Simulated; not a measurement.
**Magnetovolume behaviour of Gd2CCl (R-3m)**

The reference geometry is a structure from the Materials Project; nothing is relaxed.

Common settings: PBE, 9×9×9 k mesh, Fermi–Dirac smearing of 0.1 eV. PAW means the program on its default frozen-core files; LAPW is all-electron LAPW. Site moments are integrated in spheres about the atoms, whose radii differ between the methods.

Input of the first run:

```yaml
crystal:
  lattice:
    - [1.8485340378, 1.0672516243, 6.8577207822]
    - [-1.8485340378, 1.0672516243, 6.8577207822]
    - [0.0, -2.1345032486, 6.8577207822]
  atoms:
    - { symbol: Gd, position: [0.77051407, 0.77051407, 0.77051407], spin: 7.0 }
    - { symbol: Gd, position: [0.22948593, 0.22948593, 0.22948593], spin: 7.0 }
    - { symbol: C, position: [0.5, 0.5, 0.5] }
    - { symbol: Cl, position: [0.0, 0.0, 0.0] }
magnetization:
  spin_polarized: true
kpoints:
  mp_grid: { grid: [9, 9, 9] }
scf:
  occupations: { method: fermi_dirac, width: 0.1 }
hamiltonian:
  xc: pbe
  pseudopotentials: { kind: paw }
output:
  forces: true
  stress: true
  eigenvalues: true
  populations: true
  write_density: true
  write_potential: true
  elf: true
  volumetric_format: npy
```

Command: `dft run input.yaml --threads 2 --pin off --max-ram 6144MiB --backend cpu --events-out ev --progress --plain --runs-dir out`

The input for «volume scaled by 1.1» by LAPW differs from it in these lines, output keys apart:

```diff
-    - [1.8485340378, 1.0672516243, 6.8577207822]
-    - [-1.8485340378, 1.0672516243, 6.8577207822]
-    - [0.0, -2.1345032486, 6.8577207822]
+    - [1.9082049299, 1.10170263, 7.0790888008]
+    - [-1.9082049299, 1.10170263, 7.0790888008]
+    - [0.0, -2.2034052599, 7.0790888008]
-  pseudopotentials: { kind: paw }
+  pseudopotentials: { kind: all_electron, lapw: { basis_error: 0.001 } }
```

The cell shown is scaled evenly to other volumes, and every spin-polarised run starts from the same moments.

The search for lower states is left at its default.

```csv
V/V₀,Å³/atom,M PAW (μB/cell),M LAPW (μB/cell),"largest site moment, PAW (μB)",P PAW (GPa),P LAPW (GPa),"F − F(unpolarised), PAW (meV/atom)"
0.66,13.39,14.03,14.03,6.66,85.3,85.3,?
0.74,15.02,14.10,–,6.74,49.7,–,-3373
0.8,16.24,14.15,–,6.79,31.7,–,-3455
0.86,17.45,14.19,–,6.83,18.7,–,-3508
0.92,18.67,14.23,–,6.86,9.3,–,-3537
0.96,19.48,14.24,–,6.87,?,–,-3548
1,20.29,14.25,14.25,6.88,0.7,0.7,–
1.04,21.11,14.26,–,6.89,?,–,-3553
1.1,22.32,14.26,14.25,6.89,-5.8,-5.8,-3548
1.25,25.37,14.23,14.22,6.88,-10.6,-10.6,-3518
```

Question: What belongs in the row "1.04", column "P PAW (GPa)"?

Answer: -2.4.

Question: What belongs in the row "0.66", column "F − F(unpolarised), PAW (meV/atom)"?

Answer: -3194.

Question: Fill in "P PAW (GPa)" for the row "0.96".

Answer: 4.5.

The moments survive down to the smallest volume, V/V₀ = 0.66 at 85 GPa, where the largest is 6.66 μB.

Question: How fast does the largest site moment change with volume about V₀?

Answer: d ln m/d ln V ≈ ln(6.889/6.872)/ln(1.04/0.96) = 0.03. A value this small marks a localised or saturated moment.

Question: Fit a third-order Birch–Murnaghan equation to the PAW pressures of the magnetic runs between 0.85 and 1.11 V₀. What are the zero-pressure volume and bulk modulus?

Answer: V = 20.47 Å³/atom (1.009 V₀), B = 82 GPa, B′ = 4.5, with a worst miss of 0.03 GPa. Cell shape and inner coordinates are held, so these aren't the relaxed crystal's values unless symmetry fixes them.

Without U a semilocal functional puts the f levels too near the Fermi level, which can change moments and the order of magnetic states; site and cell moments are spin moments.  Spin–orbit coupling is left out although heavy atoms are present. With open f shells a run can end in a state that isn't the lowest. None of this fixes the real material's magnetic order: only patterns that fit the cell were computed, at zero temperature, with a functional that can overstate moments.

Run times: 23 timed runs behind this (inputs of 4 atoms) needed 2.9 to 79 s of wall time each (median 13 s), on 2 threads of Intel Xeon 6975P-C (Granite Rapids). The hosts were shared, so the times are rough. The program was a development build.
